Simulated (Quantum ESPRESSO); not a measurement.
TiPbO3:

```xyz
5
Lattice="3.8796 0.0000 0.0000 0.0000 3.8796 0.0000 0.0000 0.0000 4.2859" Properties=species:S:1:pos:R:3 pbc="T T T"
Pb    0.0000    0.0000    0.5297
Ti    1.9398    1.9398    2.4966
O     1.9398    1.9398    4.2678
O     1.9398    0.0000    2.1179
O     0.0000    1.9398    2.1179
```

The cell is a database's computed one.

| Quantity | Value |
| --- | --- |
| Program | Quantum ESPRESSO 7.5 |
| Task | phonons |
| Functional | AM05 |
| Potentials or basis | PseudoDojo 0.4.1 SR PBE standard |
| Cutoff | 1143 eV |
| Density cutoff | 4572 eV |
| k mesh | 4 × 4 × 4, shifted |
| Occupations | fermi-dirac, width 0.05 eV |
| Spin | no spin polarisation |
| Mixing beta | 0.5 |
| Most SCF iterations | 120 |
| SCF threshold | 1e-09 Ry |

The cell and the atoms were relaxed first, to 13.10 Å³/atom (a = 3.833 Å, b = 3.833 Å, c = 4.459 Å, α = 90.00°, β = 90.00°, γ = 90.00°), and the response was taken there.

```
CELL_PARAMETERS angstrom
3.83310 0.00000 0.00000
0.00000 3.83310 0.00000
0.00000 0.00000 4.45923
ATOMIC_POSITIONS crystal
Pb 0.00000 0.00000 0.13665
Ti 0.50000 0.50000 0.59052
O 0.50000 0.50000 0.98180
O 0.50000 0.00000 0.49062
O 0.00000 0.50000 0.49062
```

The first run showed a gap, so the response started from a second, tighter run with fixed occupations.

Q: Where do the zone-centre optical modes lie?

A: E at 98 cm⁻¹ (IR and Raman); A1 at 165 cm⁻¹ (IR and Raman); E at 235 cm⁻¹ (IR and Raman); E at 268 cm⁻¹ (IR and Raman); B1 at 272 cm⁻¹ (Raman); A1 at 388 cm⁻¹ (IR and Raman); E at 504 cm⁻¹ (IR and Raman); A1 at 720 cm⁻¹ (IR and Raman). Polar modes are given without the macroscopic field (transverse values).

Optical modes at Γ, degenerate ones joined, polar ones without the macroscopic field:
```
cm⁻¹  components  symmetry     active in  IR intensity, summed ((D/Å)²/amu)
  98           2         E  IR and Raman                              11.99
 165           1        A1  IR and Raman                               5.82
 235           2         E  IR and Raman                              86.78
 268           2         E  IR and Raman                               2.23
 272           1        B1         Raman                               0.00
 388           1        A1  IR and Raman                              14.68
 504           2         E  IR and Raman                              29.29
 720           1        A1  IR and Raman                              28.20
```

Zone-centre frequencies without and with the macroscopic field along z (cm⁻¹):
```
                                optical modes in rising order
       without  98 98 165 235 235 268 268 272 388 504 504 720
with the field  98 98 205 235 235 268 268 272 457 504 504 836
```

Born effective charge tensors (e):
atom 1, Pb
```
3.65 0.00 0.00
0.00 3.65 0.00
0.00 0.00 3.33
```
atom 2, Ti
```
5.67 0.00 0.00
0.00 5.67 0.00
0.00 0.00 4.84
```
atom 3, O
```
-1.94  0.00  0.00
 0.00 -1.94  0.00
 0.00  0.00 -4.10
```
atom 4, O
```
-2.61  0.00  0.00
 0.00 -4.78  0.00
 0.00  0.00 -2.02
```
atom 5, O
```
-4.78  0.00  0.00
 0.00 -2.61  0.00
 0.00  0.00 -2.02
```

Electronic dielectric tensor:
```
6.71 0.00 0.00
0.00 6.71 0.00
0.00 0.00 6.23
```

Static dielectric tensor, electrons and zone-centre modes:
```
54.95  0.00  0.00
 0.00 54.95  0.00
 0.00  0.00 18.17
```

Caveat: the potentials were made for another functional, which shifts forces and pressure.

The AM05 phonon run behind this took 16 min on one thread of Intel Xeon 6975P-C (Granite Rapids). The host was shared with other jobs, which can slow a run.
